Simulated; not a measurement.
## YSe: relaxation of the atoms with PBEsol+D3(BJ)+U

Crystal: YSe.

```
CELL_PARAMETERS angstrom
0.00000 3.07169 3.07169
3.07169 0.00000 3.07169
3.07169 3.07169 0.00000
ATOMIC_POSITIONS crystal
Y 0.50000 0.50000 0.50000
Se 0.00000 0.00000 0.00000
```

The cell isn't the ideal one: volume scaled by 1.25.

```yaml
Program: an electronic-structure code
Task: relaxation of the atoms
Functional: PBEsol
Dispersion: D3(BJ)
Potentials_or_basis: all-electron LAPW, relativistic spinors
Basis_error_allowed: 0.001 eV/atom
k_mesh: 6 × 6 × 6
Occupations: gaussian, width 0.05 eV
Spin: spin-orbit coupling, no magnetisation
Hubbard_terms: Y d U = 7 eV
```

```yaml
Pressure_after_relaxing: -2.8 GPa
```

Final structure:
```xyz
2
Lattice="0.0000 3.0717 3.0717 3.0717 0.0000 3.0717 3.0717 3.0717 0.0000" Properties=species:S:1:pos:R:3 pbc="T T T"
Y     3.0717    3.0717    3.0717
Se    0.0000    0.0000    0.0000
```

Wall time 59 s on 1 thread of Arm Neoverse V1, with other jobs on the host, peak memory 0.4 GiB.

Caveat: the k mesh is thin for a metal, which can move the energy by tens of meV per atom; the relaxation stopped at its first step, so nothing moved; U is the effective U less J, on atomic orbitals that reach past the spheres.
